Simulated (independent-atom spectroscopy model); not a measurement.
# CrFeP: neutron scattering length density

Material: CrFeP, density 6.653 g/cm³ (from a cell in the Crystallography Open Database). Calculated from tabulated bound coherent scattering lengths (real part) and cross sections, with absorption scaled as 1/v; nuclear scattering only.

Input settings:

```yaml
task: "neutron"
elements: ["Cr", "Fe", "P"]
counts: [1, 1, 1]
density: 6.653   # g/cm^3
wavelength: 4.75   # A
hydrogen: "none present"
```

Wavelength 4.75 Å.

```
Scattering length density                                : 5.26 × 10⁻⁶ Å⁻²
Critical q                                               : 0.0163 Å⁻¹
Absorption coefficient                                   : 0.441 cm⁻¹
Incoherent coefficient                                   : 0.0645 cm⁻¹
N × coherent cross section (no crystal structure)        : 0.467 cm⁻¹
1/e length, absorption and incoherent                    : 19.8 mm
X-ray scattering length density at Cu Kα (rₑNΣf₁, Henke) : 52.1 × 10⁻⁶ Å⁻²
```
